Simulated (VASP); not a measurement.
LaIn3:

```
CELL_PARAMETERS angstrom
4.77410 0.00000 0.00000
0.00000 4.77410 0.00000
0.00000 0.00000 4.77410
ATOMIC_POSITIONS crystal
La 0.00000 0.00000 0.00000
In 0.50000 0.00000 0.50000
In 0.00000 0.50000 0.50000
In 0.50000 0.50000 0.00000
```

The cell comes from a database or a generator and needn't be the stable form of this composition.

Base run:

| Item | Value |
| --- | --- |
| Program | VASP 6.6.1 |
| Functional | PBEsol |
| Potentials or basis | VASP PAW PBE potentials, release 64 (La, In_d) |
| Cutoff | 520 eV |
| k mesh | 4 × 4 × 4 |
| Occupations | fermi-dirac, width 0.1 eV |
| Spin | no spin polarisation |

Its results: band gap on the k mesh none (metal or under the smearing width); pressure -2.1 GPa.

Problem. The run is repeated on the same cell with these changes: k mesh from 4 × 4 × 4 to 2 × 2 × 2; further incar settings from ALGO = Normal; EDIFF = 1e-06; NBANDS = 33 to ALGO = Normal; EDIFF = 1e-07; NBANDS = 33. What comes out?

Solution. Band gap on the k mesh none (metal or under the smearing width); pressure -2.6 GPa.

Caveats: some runs use coarse meshes; the PAW data sets were made with another functional, which shifts forces and pressure a little.

Of two timed runs behind this (PBEsol single point; inputs of 4 atoms), the shorter took 18 s of wall time and the longer 29 s, on one MPI rank of Intel Xeon Platinum 8488C (Sapphire Rapids). Launch command: `mpirun -np 1 vasp_std > vasp.out`. The hosts were shared with other jobs.
